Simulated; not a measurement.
SnSeS: the effect of functional

The system is SnSeS.

```xyz
3
Lattice="3.7094 0.0000 0.0000 -1.8547 3.2124 0.0000 0.0000 0.0000 6.2780" Properties=species:S:1:pos:R:3 pbc="T T T"
Sn    0.0000    2.1416    0.0480
Se    0.0000    0.0000    4.7569
S     1.8547    1.0708    1.4731
```

The cell comes from a database or a generator and needn't be the stable form of this composition.

The cell isn't the ideal one: volume scaled by 0.96.

Alike in all runs:

- Program: an electronic-structure code
- Task: single point
- Potentials or basis: all-electron LAPW, scalar-relativistic
- Cutoff: 245 eV (chosen from the basis error)
- Basis error allowed: 0.002 eV/atom
- k mesh: 8 × 8 × 4
- Occupations: fermi-dirac, width 0.05 eV
- Spin: no spin polarisation

Task: One run gave: gap on the mesh 1.38 eV; pressure 3.1 GPa; largest force 0.41 eV/Å. Which functional did it use?
A. r2SCAN
B. PBEsol
C. LDA

Result: A.

| functional | gap on the mesh (eV) | pressure (GPa) | largest force (eV/Å) |
| --- | --- | --- | --- |
| LDA | 0.92 | 0.5 | 0.32 |
| PBEsol | 1.00 | 2.2 | 0.46 |
| r2SCAN | 1.38 | 3.1 | 0.41 |

Caveats: spin-orbit coupling is left out, which moves the levels of the heavy elements; this functional lacks dispersion, which binds the layers, so the pressure and a relaxed spacing across them are unreliable (some runs).

A k mesh can miss the band edges.

Wall-clock times with 3 atoms in the input: LDA single point, 18 s; PBEsol single point, 19 s; r2SCAN single point, 24 s. They ran on 2 threads of Arm Neoverse V2. Launch command: `dft run input.yaml --threads 2 --pin off --max-ram 6144MiB --backend cpu --events-out ev --progress --plain --runs-dir out`. The times give a sense of scale, and aren't a controlled comparison. The hosts were shared, and the program was a development build.
